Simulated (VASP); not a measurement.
W2C:

```xyz
3
Lattice="3.1164 0.0000 0.0000 -1.5582 2.6989 0.0000 0.0000 0.0000 4.9551" Properties=species:S:1:pos:R:3 pbc="T T T"
W     1.5582    0.8996    3.7184
W     0.0000    1.7992    1.2367
C     0.0000    0.0000    0.0000
```

The cell comes from a database or a generator and needn't be the stable form of this composition.

The cell isn't the ideal one: Nb -> W on all its sites, in the parent's cell.

| Item | Value |
| --- | --- |
| Program | VASP 6.6.1 |
| Task | relaxation of cell and atoms |
| Functional | PBE |
| Potentials or basis | VASP PAW PBE potentials, release 64 (W_sv, C) |
| Cutoff | 600 eV |
| k mesh | 9 × 9 × 4 |
| Occupations | gaussian, width 0.1 eV |
| Spin | no spin polarisation |

At the start: pressure -24.0 GPa; volume 13.89 Å³/atom.

Task: Where does the relaxation end?

Result: Over 11 steps the energy falls by 110.0 meV/atom and the volume is 12.69 Å³/atom (-8.6 %); space group P-3m1 (No. 164, to 0.05 Å).

The path:
```csv
step,energy change (eV),largest force (eV/Å),pressure (GPa),volume (Å³)
1,0.0000,0.1736,-24.04,41.68
2,2.3293,4.5877,129.66,30.30
3,-0.2946,0.6445,-2.15,38.48
4,-0.2972,0.7156,-0.12,38.25
5,-0.2975,0.7430,0.63,38.16
6,-0.3240,0.3770,1.03,37.87
7,-0.3292,0.0633,0.75,37.96
8,-0.3292,0.0461,0.72,37.96
9,-0.3293,0.0544,-1.34,38.21
10,-0.3297,0.0498,-0.33,38.09
11,-0.3300,0.0182,0.02,38.07
```

Final structure:
```cif
data_structure
_symmetry_space_group_name_H-M 'P 1'
_symmetry_Int_Tables_number 1
_cell_length_a 3.0628
_cell_length_b 3.0628
_cell_length_c 4.6866
_cell_angle_alpha 90.000
_cell_angle_beta 90.000
_cell_angle_gamma 120.000
_cell_volume 38.07
loop_
_atom_site_label
_atom_site_type_symbol
_atom_site_fract_x
_atom_site_fract_y
_atom_site_fract_z
_atom_site_occupancy
W1 W 0.66667 0.33333 0.74704 1
W2 W 0.33333 0.66667 0.25296 1
C1 C 0.00000 0.00000 0.00000 1
```

Cost: the PBE cell relaxation behind this (3 atoms in its input) took 3.2 min of wall time on one MPI rank of Intel Xeon Platinum 8488C (Sapphire Rapids). Launch command: `mpirun -np 1 vasp_std > vasp.out`. The host was shared, so the time is rough.
